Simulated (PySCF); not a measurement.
The system is SnS2 (Berndtite-2T).

```
Sn S
1.0
     3.63900    0.00000    0.00000
    -1.81950    3.15147    0.00000
     0.00000    0.00000    5.86800
Sn S
1 2
Cartesian
  0.0000 0.0000 0.0000
  1.8195 1.0505 4.4010
  0.0000 2.1010 1.4670
```

Base run:

| Property | Result |
| --- | --- |
| Program | PySCF 2.14.0 |
| Functional | PBE |
| Potentials or basis | DZVP-MOLOPT-SR/GTH-PBE (potentials made for PBE) |
| k mesh | 8 × 8 × 5 |
| Occupations | fermi-dirac, width 0.05 eV |
| Spin | no spin polarisation |

Its results: band gap on the k mesh 1.34 eV, indirect (least direct gap 1.82 eV).

Task: The run is repeated on the same cell with these changes: functional from PBE to PBEsol. What comes out?

Result: Band gap on the k mesh 1.27 eV, indirect (least direct gap 1.75 eV).

Caveats: spin-orbit coupling is left out, which moves the levels of the heavy elements; an odd mesh through Γ misses points on the zone boundary, where band edges often lie; the basis of atomic orbitals isn't converged, which shifts pressures, moduli and gaps.

Of two timed runs behind this (inputs of 3 atoms), the shorter took 7.4 min of wall time and the longer 8.2 min, on 2 threads of Intel Xeon at 2.5 GHz (Skylake/Cascade Lake). The hosts were shared with other jobs.
